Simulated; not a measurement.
RhPb: reading a single point

```yaml
crystal:
  lattice:
    - [2.84320, 4.92457, 0.00000]
    - [-2.84320, 4.92457, 0.00000]
    - [0.00000, 0.00000, 4.43455]
  atoms:
    - { symbol: Rh, position: [0.50000, 0.50000, 0.00000] }
    - { symbol: Rh, position: [0.50000, 0.00000, 0.00000] }
    - { symbol: Rh, position: [0.00000, 0.50000, 0.00000] }
    - { symbol: Pb, position: [0.33330, 0.33340, 0.50000] }
    - { symbol: Pb, position: [0.66660, 0.66670, 0.50000] }
    - { symbol: Pb, position: [0.00000, 0.00000, 0.00000] }
```

The numbers come from plane-wave PAW DFT: PBE, no spin polarisation, 420 eV, 7×7×8 Γ-centred k points, fermi-dirac occupations (width 0.1 eV). Nothing was relaxed.

**Contacts.** Rh–Pb at 2.76 Å: least valence density 0.35 e/Å³ and ELF 0.28 there. Rh–Rh at 2.84 Å: least valence density 0.29 e/Å³ and ELF 0.28 there. These are pseudo-fields; inside the PAW spheres they differ from the all-electron ones.
**Formation energy.** -0.06 eV an atom against the elements' usual phases (free molecules for gases, crystals otherwise, with no correction for O₂ or N₂), so it is bound against them; other compounds may still compete. Relaxing would lower it.
**At the Fermi level.** It is a metal, with about 2.5 states/eV a cell as the mean within 0.25 eV of the Fermi level, mostly Rh d (53 %) and Pb p (39 %).
**Stress.** The pressure is 5.1 GPa (compression positive), so with the atoms held at these fractions the cell would first expand.
**Charges.** Bader charges in e: Rh -0.43, Pb +0.40 to +0.48. In the mean Pb gives up most and Rh takes most, against the order of Pauling's electronegativities.

Origin: a database entry at a rescaled volume.

The run behind this (6 atoms in its input) took 68 s on one thread of Arm Neoverse V1, with a peak memory of 0.57 GiB. The command was `dft run input.yaml --threads 1 --pin off --max-ram 2560MiB --backend cpu --events-out ev --progress --plain --runs-dir out`. The host was shared, and the program was a development build.
